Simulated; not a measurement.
Crystal: SnSb (Stistaite).

```
Sb Sn
1.0
     2.15341    1.24327    3.57375
    -2.15341    1.24327    3.57375
     0.00000   -2.48655    3.57375
Sb Sn
1 1
Direct
  0.50000 0.50000 0.50000
  0.00000 0.00000 0.00000
```

Base run:

```yaml
Program: an electronic-structure code
Functional: PBE
Potentials_or_basis: all-electron LAPW, scalar-relativistic
Cutoff: 203 eV (chosen from the basis error)
Basis_error_allowed: 0.001 eV/atom
k_mesh: 8 × 8 × 8
Occupations: gaussian, width 0.011 eV
Spin: no spin polarisation
```

Its results: pressure 1.7 GPa.

Problem. The run is repeated on the same cell with these changes: functional from PBE to RPBE; occupations from gaussian, width 0.011 eV to fermi-dirac, width 0.05 eV. What comes out?

Solution. Pressure 3.2 GPa.

Timing: of two timed runs behind this (inputs of 2 atoms), the shorter took 8.7 s of wall time and the longer 9.8 s, on one thread of AMD EPYC 9R45 (Zen 5). The hosts were shared with other jobs. The program was a development build.
